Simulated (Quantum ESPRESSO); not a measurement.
BaO under changes of volume

One of the cells (20.797 Å³/atom); the others are scaled copies at fixed shape and fractional positions:

```xyz
2
Lattice="0.0000 2.7500 2.7500 2.7500 0.0000 2.7500 2.7500 2.7500 0.0000" Properties=species:S:1:pos:R:3 pbc="T T T"
Ba    0.0000    0.0000    0.0000
O     2.7500    2.7500    2.7500
```

* Program: Quantum ESPRESSO 7.5
* Functional: PBEsol
* Potentials or basis: PseudoDojo 0.4.1 SR PBEsol standard
* Cutoff: 1143 eV
* Density cutoff: 4572 eV
* k mesh: 8 × 8 × 8
* Occupations: fermi-dirac, width 0.05 eV
* Spin: no spin polarisation

| volume (Å³/atom) | energy over the lowest point (meV/atom) | pressure (GPa) | gap on the mesh (eV) |
| --- | --- | --- | --- |
| 19.549 | 23.44 | 6.0 | 1.57 |
| 19.965 | 10.68 | 3.9 | 1.67 |
| 20.381 | 3.05 | 2.0 | 1.75 |
| 20.797 | 0.00 | 0.3 | 1.83 |
| 21.213 | 1.05 | -1.2 | 1.90 |
| 21.629 | ? | ? | ? |
| 22.045 | 13.72 | -3.7 | 2.03 |

Question: What does the run at 21.629 Å³/atom give?

Answer: Energy over the lowest point 5.75 meV/atom; pressure -2.5 GPa; gap on the mesh 1.97 eV.

Worked out: A Birch-Murnaghan fit of order 3 (a polynomial in V^(-2/3)) to the other rows has its minimum at 20.89 Å³/atom with B0 = V·E''(V) = 77 GPa and B' = 4.7. It gives 5.75 meV/atom at 21.629 Å³/atom, against the run's 5.75, and -dE/dV = -2.5 GPa, against -2.5. A parabola through the other rows of the gap, of slope 3.29 eV per unit of ln V (its deformation potential) there, gives 1.97 eV, against the run's 1.97.

Energies are extrapolated to zero smearing.

Caveats: this release of the barium file is off; spin-orbit coupling is left out, which moves the levels of the heavy elements.

A mesh can miss the band edges.

Cost: 7 timed runs behind this (PBEsol single point; inputs of 2 atoms) needed 30 to 31 s of wall time each (median 30 s), on one thread of Arm Neoverse V1. Launch command: `OMP_NUM_THREADS=1 pw.x -in pw.in > pw.out`. The hosts were shared, so the times are rough.
